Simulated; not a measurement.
A plane-wave DFT run (scalar-relativistic PAW potentials unless the input names others): input and command.

```yaml
crystal:
  lattice:
    - [4.0492346522, 0.0, 0.0]
    - [-2.0246173261, 3.5067400747, 0.0]
    - [0.0, 0.0, 6.0906978976]
  atoms:
    - { symbol: Ge, position: [0.6666666667, 0.3333333333, 0.067447133] }
    - { symbol: Ge, position: [0.3333333333, 0.6666666667, 0.567447133] }
    - { symbol: Ge, position: [0.6666666667, 0.3333333333, 0.432552867] }
    - { symbol: Ge, position: [0.3333333333, 0.6666666667, 0.932552867] }
basis:
  ecutwfc: 420
kpoints:
  mp_grid: { grid: [0, 12, 6] }
hamiltonian:
  xc: pbesol
scf:
  occupations: { method: gaussian, width: 0.1 }
  max_iter: 60
output:
  forces: true
  eigenvalues: true
  stress: true
```

```bash
dft run input.yaml --threads 1 --pin off --max-ram 1331MiB --backend cpu --events-out ev --progress --plain --runs-dir out
```

Task: Will this input run?

Result: The program refuses it, because of a mesh with a zero (kpoints.mp_grid.grid: [12, 12, 6] → [0, 12, 6]). With the sound run's settings it is accepted.

Abridged log:
```
Error: invalid value for `kpoints.mp_grid.grid`: each dimension must be in 1..=255
```